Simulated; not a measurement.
A calculation with the program of TiS (native input, structure typed inline):

The input input.yaml:

```yaml
crystal:
  lattice:
    - [3.2671707815, 0.0, 0.0]
    - [-1.6335853908, 2.8294528953, 0.0]
    - [0.0, 0.0, 3.21706211]
  atoms:
    - { symbol: Ti, position: [0.6666666667, 0.3333333333, 0.0] }
    - { symbol: S, position: [0.0, 0.0, 0.5] }
hamiltonian:
  xc: r2scan
  pseudopotentials: { kind: nc, accuracy: standard, xc_functional: pbesol }
  dispersion: d3bjatm
kpoints:
  mp_grid: { grid: [9, 9, 8] }
scf:
  occupations: { method: gaussian, width: 0.1 }
output:
  forces: true
  stress: true
  eigenvalues: true
  bader: false
  populations: true
```

Potentials or basis: PseudoDojo standard (PBEsol files).

The run is started by

```sh
$ dft run input.yaml --threads 1 --pin off --max-ram 2560MiB --backend cpu --events-out ev --progress --plain --runs-dir out
```

The cell comes from a database or a generator and needn't be the stable form of this composition.

Task: Write the same calculation in another form: native input, Cartesian positions.

Result: As run:

input.yaml

```yaml
crystal:
  lattice:
    - [3.2671707815, 0.0, 0.0]
    - [-1.6335853908, 2.8294528953, 0.0]
    - [0.0, 0.0, 3.21706211]
  atoms:
    - { symbol: Ti, position_ang: [1.633585391, 0.943150965, 0.0] }
    - { symbol: S, position_ang: [0.0, 0.0, 1.608531055] }
hamiltonian:
  xc: r2scan
  pseudopotentials: { kind: nc, accuracy: standard, xc_functional: pbesol }
  dispersion: d3bjatm
kpoints:
  mp_grid: { grid: [9, 9, 8] }
scf:
  occupations: { method: gaussian, width: 0.1 }
output:
  forces: true
  stress: true
  eigenvalues: true
  bader: false
  populations: intrinsic
  write_density: true
  write_potential: true
  elf: true
  volumetric_format: npy
```

Potentials or basis: PseudoDojo standard (PBEsol files).

Command:

```console
$ dft run input.yaml --threads 1 --pin off --max-ram 2560MiB --backend cpu --events-out ev --progress --plain --runs-dir out
```

Both were run:

|  | native input, structure typed inline | native input, Cartesian positions |
| --- | --- | --- |
| Pressure | -3.2 GPa | -3.2 GPa |
| Band gap on the k mesh | none (metal or under the smearing width) | none (metal or under the smearing width) |

Keys that steer only the numerical path or the files written may differ.

Caveat: the meta-GGA runs on potentials made for a GGA; the potentials were made for another functional, which shifts forces and pressure; pairwise dispersion overbinds metals, which lowers pressure and volume.

Timing: of two timed runs behind this (inputs of 2 atoms), the shorter needed 22 s of wall time and the longer 24 s, on one thread of Arm Neoverse V1. The hosts were shared, and the program was a development build.
